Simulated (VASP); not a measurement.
# ScGeAu (P6_3mc) in VASP: single point with PBE

Aim: the single point of ScGeAu with PBE.

Program: VASP 6.6.1. These are calculated values, not measurements. Logs are shortened: lines on timing, memory, paths and dates and some standing lists are left out, and cuts for length are marked.

### 1 The crystal as given

The structure is hexagonal, space group P6_3mc (No. 186). The conventional cell has a = 4.369 Å, b = 4.369 Å, c = 6.911 Å, α = 90.00°, β = 90.00°, γ = 120.00°. Sc (site symmetry 3m) is surrounded by 6 Au at 2.87 to 3.28 Å and 6 Ge at 2.89 to 3.25 Å. Ge (site symmetry 3m) has 4 Au at 2.61 to 2.77 Å and 3 Sc at 2.89 Å as nearest neighbours. Around Au (site symmetry 3m) lie 4 Ge at 2.61 to 2.77 Å and 3 Sc at 2.87 Å.

The cell comes from a database or a generator and needn't be the stable form of this composition.

### 2 Single point, PBE

File INCAR:

```
SYSTEM = ScGeAu
PREC = Accurate
ENCUT = 520
EDIFF = 1E-7
ISMEAR = 0
SIGMA = 0.1
LREAL = .False.
LASPH = .True.
NELM = 100
ALGO = Fast
ISIF = 2
LWAVE = .False.
LCHARG = .True.
GGA = PE
LELF = .True.
LVHAR = .True.
NBANDS = 45
```

File KPOINTS:

```
regular mesh
0
Gamma
  12 12 6
  0 0 0
```

File POSCAR:

```
ScGeAu
1.0
    4.3685295560      0.0000000000      0.0000000000
   -2.1842647780      3.7832575727      0.0000000000
    0.0000000000      0.0000000000      6.9105344292
Sc Ge Au
2 2 2
Direct
    0.0000000000      0.0000000000      0.0018098332
    0.0000000000      0.0000000000      0.5018098332
    0.3333333333      0.6666666667      0.2985121302
    0.6666666667      0.3333333333      0.7985121302
    0.3333333333      0.6666666667      0.6988780266
    0.6666666667      0.3333333333      0.1988780266
```

Potentials or basis: VASP PAW PBE potentials, release 64 (Sc_sv, Ge_d, Au).

The run is started by

```bash
$ cat potpaw_PBE.64/Sc_sv/POTCAR potpaw_PBE.64/Ge_d/POTCAR potpaw_PBE.64/Au/POTCAR > POTCAR
$ mpirun -np 1 vasp_std > vasp.out
```

OUTCAR:

```text
SYSTEM = ScGeAu
   PREC = Accurate
   ENCUT = 520
   EDIFF = 1E-7
   ISMEAR = 0
   LREAL = .False.
   LASPH = .True.
   NELM = 100
   ISIF = 2
   GGA = PE

 ion  position               nearest neighbor table
   1  0.000  0.000  0.002-   6 2.87   6 2.87   6 2.87   4 2.89   4 2.89   4 2.89   5 3.28   5 3.28
                             5 3.28
   2  0.000  0.000  0.502-   5 2.87   5 2.87   5 2.87   3 2.89   3 2.89   3 2.89   6 3.28   6 3.28
                             6 3.28
   3  0.333  0.667  0.299-   6 2.61   6 2.61   6 2.61   5 2.77   2 2.89   2 2.89   2 2.89
   4  0.667  0.333  0.799-   5 2.61   5 2.61   5 2.61   6 2.77   1 2.89   1 2.89   1 2.89
   5  0.333  0.667  0.699-   4 2.61   4 2.61   4 2.61   3 2.77   2 2.87   2 2.87   2 2.87   1 3.28
                             1 3.28   1 3.28
   6  0.667  0.333  0.199-   3 2.61   3 2.61   3 2.61   4 2.77   1 2.87   1 2.87   1 2.87   2 3.28
                             2 3.28   2 3.28

  LATTYP: Found a hexagonal cell.
 ALAT       =     4.3685295560
 C/A-ratio  =     1.5818902769

  Lattice vectors:

 A1 = (   4.3685295560,   0.0000000000,   0.0000000000)
 A2 = (  -2.1842647780,   3.7832575727,   0.0000000000)
 A3 = (   0.0000000000,   0.0000000000,   6.9105344292)

Analysis of symmetry for initial positions (statically):
=====================================================================
 Subroutine PRICEL returns:
 Original cell was already a primitive cell.

 Routine SETGRP: Setting up the symmetry group for a
 hexagonal supercell.

 Subroutine GETGRP returns: Found 12 space group operations
 (whereof  6 operations were pure point group operations)
 out of a pool of 24 trial point group operations.

The static configuration has the point symmetry C_3v.
 The point group associated with its full space group is C_6v.

Analysis of symmetry for dynamics (positions and initial velocities):
=====================================================================
 Subroutine PRICEL returns:
 Original cell was already a primitive cell.

 Routine SETGRP: Setting up the symmetry group for a
 hexagonal supercell.

 Subroutine GETGRP returns: Found 12 space group operations
 (whereof  6 operations were pure point group operations)
 out of a pool of 24 trial point group operations.

The dynamic configuration has the point symmetry C_3v.
 The point group associated with its full space group is C_6v.

[... 107 lines left out ...]
   LREAL  =      F    real-space projection
   EDIFFG = 0.1E-05   stopping-criterion for IOM
   NSW    =      0    number of steps for IOM
   IBRION =     -1    ionic relax: 0-MD 1-quasi-New 2-CG
   NFREE  =      0    steps in history (QN), initial steepest desc. (CG)
   ISIF   =      2    stress and relaxation
   ISYM   =      2    0-nonsym 1-usesym 2-fastsym
   POTIM  = 0.5000    time-step for ionic-motion
   TEBEG  =    0.0;   TEEND  =   0.0 temperature during run
   PSTRESS=    0.0 pullay stress
   NELECT =      72.0000    total number of electrons
   NUPDOWN=      -1.0000    fix difference up-down
   EMIN   =  10.00;   EMAX   =-10.00  energy-range for DOS
   EFERMI =   0.00;   METHOD = LEGACY
   ISMEAR =     0;   SIGMA  =   0.10  broadening in eV -4-tet -1-fermi 0-gaus
   EFERMI_NEDOS =   21; number of points for ismear=-14 and -15
   IALGO  =     68    algorithm
   IMIX   =      4    mixing-type and parameters
     AMIX     =   0.40;   BMIX     =  1.00
     AMIX_MAG =   1.60;   BMIX_MAG =  1.00
  volume/ion in A,a.u.               =      19.04       128.46
  Fermi-wavevector in a.u.,A,eV,Ry     =   1.403723  2.652652 26.809437  1.970438
  Thomas-Fermi vector in A             =   2.526356
   LORBIT       =      0    0 simple, 1 ext, 2 COOP (PROOUT), +10 PAW based schemes
   GGA     = PE    functional components
   LHFCALC =     F    Hartree Fock is set to
   AEXX    =    0.0000 exact exchange contribution
   IVDW    =     0    specifies the selected vdW correction
   LEPSILON=     F    determine dielectric tensor
   LRPA    =     F    only Hartree local field effects (RPA)
 non-spin polarized calculation
 RMM-DIIS sequential band-by-band and
 Gauss-broadening in eV      SIGMA  =   0.10
  energy-cutoff  :      520.00
  volume of cell :      114.21
 maximum number of plane-waves:      3100
   NGX = 17   NGY = 17   NGZ = 25

 number of electron      72.0000023 magnetization

 Free energy of the ion-electron system (eV)
  ---------------------------------------------------
  ext. energy  EPLUGINS =         0.00000000
  ---------------------------------------------------
  free energy    TOTEN  =       -32.35858190 eV

  energy without entropy =      -32.35229733  energy(sigma->0) =      -32.35543962

 E-fermi :   7.4432     XC(G=0): -11.3402

 val. band max:        7.3651317307   @ k =   0.0000   0.0000   0.3333
 cond. band min:       7.4527331080   @ k =   0.4167   0.0000   0.0000
 fundamental gap:      0.0876013773
 Fermi energy:         7.4431810636

 k-point     1 :       0.0000    0.0000    0.0000
  band No.  band energies     occupation
      1     -42.9650      2.00000
      2     -42.9550      2.00000
      3     -21.6550      2.00000
      4     -21.6029      2.00000
      5     -21.6029      2.00000
      6     -21.5896      2.00000
[... 1141 lines left out ...]
     44       9.6915      0.00000
     45      10.1614      0.00000

 [... further k-points ...]

------------------------ aborting loop because EDIFF is reached ----------------------------------------

  FORCE on cell =-STRESS in cart. coord.  units (eV):
  Direction    XX          YY          ZZ          XY          YZ          ZX
  --------------------------------------------------------------------------------------
  -------------------------------------------------------------------------------------
  Total       -0.0453798     -0.0453798     -0.0036528      0.0000000     -0.0000000     -0.0000000
  in kB       -0.6365906     -0.6365906     -0.0512418      0.0000000     -0.0000000     -0.0000000
  external PRESSURE =      -0.4414743 kB  Pullay stress =       0.0000000 kB

 VOLUME and BASIS-vectors are now :
 -----------------------------------------------------------------------------
  energy-cutoff  :      520.00
  volume of cell :      114.21
      direct lattice vectors                 reciprocal lattice vectors
     4.368529556  0.000000000  0.000000000     0.228909977  0.132161237  0.000000000
    -2.184264778  3.783257573  0.000000000     0.000000000  0.264322474  0.000000000
     0.000000000  0.000000000  6.910534429     0.000000000  0.000000000  0.144706608

 POSITION                                       TOTAL-FORCE (eV/Angst)
 -----------------------------------------------------------------------------------
      0.00000      0.00000      0.01251         0.000000     -0.000000      0.006135
      0.00000      0.00000      3.46777         0.000000      0.000000      0.006135
     -0.00000      2.52217      2.06288        -0.000000      0.000000     -0.003129
      2.18426      1.26109      5.51815         0.000000     -0.000000     -0.003129
     -0.00000      2.52217      4.82962        -0.000000      0.000000     -0.003006
      2.18426      1.26109      1.37435         0.000000     -0.000000     -0.003006
 -----------------------------------------------------------------------------------
    total drift:                               -0.000001     -0.000002     -0.001389

  FREE ENERGIE OF THE ION-ELECTRON SYSTEM (eV)
  ---------------------------------------------------
  free  energy   TOTEN  =       -32.3585819009 eV

  energy  without entropy=      -32.3522973335  energy(sigma->0) =      -32.35543962
```

stdout:

```text
POSCAR found type information on POSCAR ScGeAu
 POSCAR found :  3 types and       6 ions
 scaLAPACK will be used
 LDA part: xc-table for (Slater+PW92), standard interpolation
 POSCAR, INCAR and KPOINTS ok, starting setup
 FFT: planning ... GRIDC
 FFT: planning ... GRID_SOFT
 FFT: planning ... GRID
 WAVECAR not read
 entering main loop
 num prob  num prob  num prob  num prob  num prob  num prob  num prob  num prob  num prob  num prob  num prob  num prob  num prob  num prob  num prob  num prob  num prob  num prob  num prob  num prob  num prob  num prob  num prob  num prob  num prob  num prob  num prob  num prob  num prob  num prob  num prob  num prob  num prob  num prob  num prob  num prob RMM:  18    -0.323585814907E+02   -0.17525E-06   -0.70452E-06  8726   0.758E-03    0.148E-03
 num prob RMM:  19    -0.323585817240E+02   -0.23322E-06   -0.40755E-06  7057   0.520E-03    0.512E-04
 num prob  num prob  num prob  num prob  num prob  num prob  num prob  num prob RMM:  20    -0.323585818632E+02   -0.13924E-06   -0.10934E-06  6047   0.422E-03    0.370E-04
WARNING in EDDRMM: call to ZHEGV failed, returncode =   8  4     38
 num prob  num prob  num prob RMM:  21    -0.323585819009E+02   -0.37659E-07   -0.63167E-07  5796   0.272E-03
```

Run time: 6.2 min. Hardware: 1 thread of AMD EPYC 9R45 (Zen 5), shared host; peak memory 0.45 GiB.

Results:

| Quantity | Value |
| --- | --- |
| Free energy | -32.3586 eV |
| Pressure | 0.0 GPa |
| Largest force | 0.006 eV/Å |
| Band gap on the k mesh | none (metal or under the smearing width) |

Forces on the atoms (eV/Å):
```
Sc   0.000  0.000  0.006
Sc   0.000  0.000  0.006
Ge   0.000  0.000 -0.003
Ge   0.000  0.000 -0.003
Au   0.000  0.000 -0.003
Au   0.000  0.000 -0.003
```

The run has no spin-orbit coupling, so splittings on Au are missing.
